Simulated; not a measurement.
The system is SnSb.

```
CELL_PARAMETERS angstrom
0.00000 3.06500 3.06500
3.06500 0.00000 3.06500
3.06500 3.06500 0.00000
ATOMIC_POSITIONS crystal
Sb 0.50000 0.50000 0.50000
Sn 0.00000 0.00000 0.00000
```

Measurements of this composition are mostly on another form, of space group No. 166.

* Program: an electronic-structure code
* Task: single point
* Functional: PBE
* Potentials or basis: all-electron LAPW, scalar-relativistic
* Cutoff: 202 eV (chosen from the basis error)
* Basis error allowed: 0.001 eV/atom
* k mesh: 8 × 8 × 8
* Occupations: fermi-dirac, width 0.05 eV
* Spin: no spin polarisation

On this cell: pressure 1.6 GPa; largest force zero by symmetry; band gap on the k mesh none (metal or under the smearing width).

The same run follows on a disturbed copy (atoms moved at random, drawn with an rms of 0.05 Å):

```
Sb Sn
1.0
     0.00000    3.06500    3.06500
     3.06500    0.00000    3.06500
     3.06500    3.06500    0.00000
Sb Sn
1 1
Direct
  0.49984 0.50288 0.50096
  0.99172 0.00698 0.00747
```

Problem. What changes?

Solution. The energy (extrapolated to zero smearing) moves by +0.6 meV/atom; pressure 1.6 GPa; largest force 0.072 eV/Å; band gap on the k mesh none (metal or under the smearing width).

Forces on the atoms (eV/Å):
```
Sb   0.067 -0.010 -0.025
Sn  -0.067  0.010  0.025
```

Stress tensor (GPa, compression positive):
```
1.66 0.00 0.00
0.00 1.57 0.00
0.00 0.00 1.58
```

Timing: of two timed runs behind this (PBE single point; inputs of 2 atoms), the shorter needed 7.8 s of wall time and the longer 95 s, on one thread of Arm Neoverse V2. Launch command: `dft run input.yaml --threads 1 --pin off --max-ram 2560MiB --backend cpu --events-out ev --progress --plain --runs-dir out`. The hosts were shared with other jobs. The program was a development build.
